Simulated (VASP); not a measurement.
Here is a VASP 6.6.1 calculation.

INCAR

```
SYSTEM = Fe
ALGO = Normal
EDIFF = 1E-7
ENCUT = 520
GGA = PE
ISIF = 2
ISMEAR = 1
ISPIN = 2
IVDW = 13
LASPH = .TRUE.
LCHARG = .FALSE.
LDAU = .TRUE.
LDAUJ = 1
LDAUL = 2
LDAUPRINT = 1
LDAUTYPE = 2
LDAUU = 6
LHYPERFINE = .TRUE.
LMAXMIX = 4
LORBIT = 11
LREAL = .FALSE.
LWAVE = .FALSE.
MAGMOM = 3 -1.5
NELM = 100
PREC = Accurate
SIGMA = 0.2
```

The input KPOINTS:

```
k-points
0
G
  12 12 7
  0 0 0
```

POSCAR

```
Fe
2.4342
    0.999982575507      0.000000000000      0.000000000000
   -0.499991287774      0.866010313738      0.000000000000
    0.000000000000      0.000000000000      1.578315039849
Fe
2
Direct
    0.6666666667      0.3333333333      0.7500000000
    0.3333333333      0.6666666667      0.2500000000
```

Potentials or basis: VASP PAW PBE potentials, release 64 (Fe).

Command:

```console
$ cat potpaw_PBE.64/Fe/POTCAR > POTCAR
$ mpirun -np 1 vasp_std > vasp.out
```

**Question.** Predict the dispersion energy per atom.

**Answer.** -0.403 eV.

**Question.** What does it give for the net moment?

**Answer.** 0.00 μB per cell.

**Question.** Estimate the pressure.

**Answer.** 62.3 GPa.

Eigenvalues of the final occupation matrices:
| site | spin | trace | eigenvalues |
| --- | --- | --- | --- |
| site 1 d | 1 | 4.67 | 0.93 0.93 0.94 0.94 0.94 |
| site 1 d | 2 | 1.76 | 0.17 0.29 0.29 0.51 0.51 |
| site 2 d | 1 | 1.76 | 0.17 0.29 0.29 0.51 0.51 |
| site 2 d | 2 | 4.67 | 0.93 0.93 0.94 0.94 0.94 |

Caveat: the pressure on the cell as given is tens of GPa; pairwise dispersion overbinds metals, which lowers pressure and volume; the U is typed as a test and isn't derived for this compound. The state reached can hang on the start; a lower one may exist.

Timing: the VASP run behind this (2 atoms in its input) needed 3.5 min of wall time on one MPI rank of Intel Xeon Platinum 8259CL (Skylake/Cascade Lake). The host was shared with other jobs.
